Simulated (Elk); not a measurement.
**MnS under changes of volume**

One of the cells (17.667 Å³/atom); the others are scaled copies at fixed shape and fractional positions:

```
Mn S
1.0
     0.00000    2.60450    2.60450
     2.60450    0.00000    2.60450
     2.60450    2.60450    0.00000
Mn S
1 1
Direct
  0.00000 0.00000 0.00000
  0.50000 0.50000 0.50000
```

| Property | Result |
| --- | --- |
| Program | Elk 11.2.3 (patched build) |
| Functional | LDA |
| Potentials or basis | APW+lo converged |
| rgkmax | 10 |
| k mesh | 9 × 9 × 9 |
| Occupations | fermi-dirac, width 0.05 eV |
| Spin | collinear spin, ferromagnetic start |
| Seed fields in the spheres | [4.0, 0.0] a.u. |

```csv
volume (Å³/atom),energy over the lowest point (meV/atom),moment (μB per cell)
16.607,0.00,4.33
16.961,22.67,4.42
17.314,46.73,4.49
17.667,71.84,4.56
18.021,97.87,4.62
18.374,125.13,4.67
18.727,?,?
```

Q: What does the run at 18.727 Å³/atom give?

A: Energy over the lowest point 153.61 meV/atom; moment 4.71 μB per cell.

Worked out: A Birch-Murnaghan fit of order 3 (a polynomial in V^(-2/3)) to the other rows has no minimum within the range. It gives 153.12 meV/atom at 18.727 Å³/atom, against the run's 153.61. A parabola through the other rows of the moment, of slope 0.107 μB per Å³/atom there, extrapolates to 4.71 μB, against the run's 4.71.

Energies are extrapolated to zero smearing.

Caveats: no other magnetic states were tried; a cell with one magnetic atom can't hold antiferromagnetic order, which such compounds often take; the moments came out against the seed fields (some runs); their overall sign has no meaning (some runs).

Cost: 7 timed runs behind this (LDA equation of state; inputs of 2 atoms) needed 63 to 69 s of wall time each (median 66 s), on 4 threads of Arm Neoverse V2. Launch command: `OMP_NUM_THREADS=4 elk`. The hosts were shared, so the times are rough.
